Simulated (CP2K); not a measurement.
SiRu under changes of volume

One of the cells (12.399 Å³/atom); the others are scaled copies at fixed shape and fractional positions:

```
Ru Si
1.0
     2.91612    0.00000    0.00000
     0.00000    2.91612    0.00000
     0.00000    0.00000    2.91612
Ru Si
1 1
Cartesian
  0.0000 0.0000 0.0000
  1.4581 1.4581 1.4581
```

The cell comes from a database or a generator and needn't be the stable form of this composition.

| Quantity | Value |
| --- | --- |
| Program | CP2K 2026.2 |
| Functional | LDA |
| Potentials or basis | GTH_POTENTIALS Ru GTH-PADE-q16, Si GTH-PADE-q4; TZVP-MOLOPT-PBE-GTH basis |
| Density cutoff | 6123 eV |
| k mesh | 9 × 9 × 9 |
| Occupations | fermi-dirac, width 0.1 eV |
| Spin | no spin polarisation |

| volume (Å³/atom) | energy over the lowest point (meV/atom) | pressure (GPa) |
| --- | --- | --- |
| 11.655 | 21.19 | 13.9 |
| 11.903 | 5.27 | 6.7 |
| 12.151 | 0.00 | 0.2 |
| 12.399 | 4.24 | -5.5 |
| 12.647 | 17.03 | -10.7 |
| 12.895 | ? | ? |
| 13.143 | 64.61 | -19.4 |

Task: What does the run at 12.895 Å³/atom give?

Result: Energy over the lowest point 37.43 meV/atom; pressure -15.3 GPa.

Worked out: A Birch-Murnaghan fit of order 3 (a polynomial in V^(-2/3)) to the other rows has its minimum at 12.16 Å³/atom with B0 = V·E''(V) = 300 GPa and B' = 4.5. It gives 37.41 meV/atom at 12.895 Å³/atom, against the run's 37.43, and -dE/dV = -15.5 GPa, against -15.3.

Energies are extrapolated to zero smearing.

Caveats: the basis of atomic orbitals isn't converged, which shifts pressures, moduli and gaps.

Cost: 7 timed runs behind this (LDA single point; inputs of 2 atoms) needed 43 to 55 s of wall time each (median 49 s), on one thread of AMD EPYC 7R43 (Zen 3). Launch command: `OMP_NUM_THREADS=1 cp2k.psmp -i siru_eos.inp -o siru_eos.out`. The hosts were shared with other jobs.
